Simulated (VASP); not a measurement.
Wanted: the native input for a VASP 6.6.1 run.

```yaml
Task: single point
Functional: PBE
Potentials_or_basis: VASP PAW PBE potentials, release 64 (Ba_sv, O)
Cutoff: 520 eV
k_mesh: 10 × 10 × 10
Occupations: gaussian, width 0.05 eV
Spin: no spin polarisation
Dipole_correction: no
Further_INCAR_settings: ALGO = Fast; EDIFF = 1e-07; NBANDS = 18
```

The structure of BaO2 lies in POSCAR:

```
BaO2
1.0
   -1.8817920000      1.9008000000      3.3893000000
    1.8817920000     -1.9008000000      3.3893000000
    1.8817920000      1.9008000000     -3.3893000000
Ba O
1 2
Direct
    0.0000000000      0.0000000000      0.0000000000
    0.3907000000      0.3907000000      0.0000000000
    0.6093000000      0.6093000000      0.0000000000
```

The cell isn't the ideal one: strain -0.0100 x Voigt [1, 0, 0, 0, 0, 0], atoms carried along.

One way to write it, as run:

INCAR

```
SYSTEM = BaO2
PREC     = Accurate       ! precision mode
ENCUT    = 520            ! plane-wave cutoff, eV
EDIFF    = 1E-7           ! SCF threshold, eV
ISMEAR   = 0              ! smearing method
SIGMA    = 0.05           ! smearing width, eV
LREAL    = .False.        ! projectors in reciprocal space
LASPH    = .True.         ! aspherical terms in the spheres
NELM     = 100            ! most SCF steps
ALGO     = Fast           ! electronic algorithm
ISIF     = 2              ! what is computed and relaxed
LWAVE    = .False.        ! write WAVECAR
LCHARG   = .False.        ! write CHGCAR
GGA      = PE             ! functional
NBANDS   = 18             ! bands
```

KPOINTS

```
regular mesh
0
Gamma
  10 10 10
  0 0 0
```

Potentials or basis: VASP PAW PBE potentials, release 64 (Ba_sv, O).

The run is started by

```bash
$ cat potpaw_PBE.64/Ba_sv/POTCAR potpaw_PBE.64/O/POTCAR > POTCAR
$ mpirun -np 1 vasp_std > vasp.out
```

It gave:

```yaml
Pressure: 6.1 GPa
Largest_force: 0.281 eV/Å
Band_gap_on_the_k_mesh: 2.16 eV, direct
```

Caveat: spin-orbit coupling is left out, which moves the levels of the heavy elements.

It took 110 s on 1 thread of Intel(R) Xeon(R) Platinum 8488C (Sapphire Rapids) (shared host), peak memory 0.29 GiB.
